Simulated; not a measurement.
## VSe₂

The computed numbers are results of PBE with spin–orbit coupling (two-component spinors) in a plane-wave PAW code at 420 eV, 12×12×6 k-mesh, Gaussian smearing of 0.05 eV. The datasets are the program's generated set soft_2.

```xyz
3
Lattice="3.3539 0.0000 0.0000 -1.6770 2.9046 0.0000 0.0000 0.0000 6.9649" Properties=species:S:1:pos:R:3 pbc="T T T"
V     0.0000    0.0000    0.0000
Se    0.0000    1.9364    1.5718
Se    1.6770    0.9682    5.3930
```

The chain of runs began from a cell as deposited in COD, expanded in volume.

Magnetic state: ferromagnetic, site spin moments V 0.67 μB, along [001] (Cartesian), which lowers the symmetry.

Path: Γ–M–K–Γ–A–L–H–A | L–M | H–K, with Γ = (0.000, 0.000, 0.000), M = (0.500, 0.000, 0.000), K = (0.333, 0.333, 0.000), A = (0.000, 0.000, 0.500), L = (0.500, 0.000, 0.500), H = (0.333, 0.333, 0.500) in reciprocal vectors of the calculation's cell.

Bands as a text map, energy in eV from the Fermi level (dashes), each leg drawn with the same width:
```
  4.86 |                                     **          
  4.57 |                                                 
  4.29 |                                                 
  4.00 |                                                 
  3.71 |                                                 
  3.43 |*              ******    ***       ****          
  3.14 |*******    ** ********* *****  *  *********      
  2.86 | ********  ****      ****** ***** * ********     
  2.57 | * ** ****   **      *  * ** ** ***        ****  
  2.29 |  **   ****  *         *   ***** *         ******
  2.00 |  *     *****         **    *  **              **
  1.71 |     **    **         *  **     *   *******      
  1.43 |  ***  *** **         ***  *** ***               
  1.14 |*****************    *  *******  ** *************
  0.86 |********** ***************** * ************      
  0.57 |*****  **************   *  *********       ******
  0.29 |**   *** *** **********  *** ****  **************
  0.00 |--**--*-*----------**--*----*---*--*-------------
 -0.29 | *  ** *    * * ***  *  * **     **    ****      
 -0.57 |***   *      **********  **        ****          
 -0.86 | *****       **      * ***        * *******      
 -1.14 | *****        *       ****       ** *******      
 -1.43 |*     *        **         *      *               
 -1.71 |   *  *     **   *    *   *     ***              
 -2.00 |* *          * *************     *****           
 -2.29 |***** **   * ************  **  * ***  **         
 -2.57 |*** *********  ****** * *** *****  **************
 -2.86 | *    *****  **           ****** *         ******
        Γ    M    K    Γ    A    L    H    AL     MH    K
```

Question: By these bands, is it a metal or an insulator, and if it has a gap, where are the band edges on this path?

Answer: A metal: bands cross the Fermi level.

Cost: 110 s on 4 threads of Arm Neoverse V2, with other jobs on the host, peak memory 1.8 GiB.

Site moments are of spin, integrated over Gaussian weights of 0.5 Å, which gives about a tenth less on f atoms than spheres do. The structure is built of weakly bound layers, and this functional has no dispersion term, so their spacing and all that hangs on it (volume, the soft elastic constants, low modes, dielectric constants) are poorly given. No antiparallel order was tried.
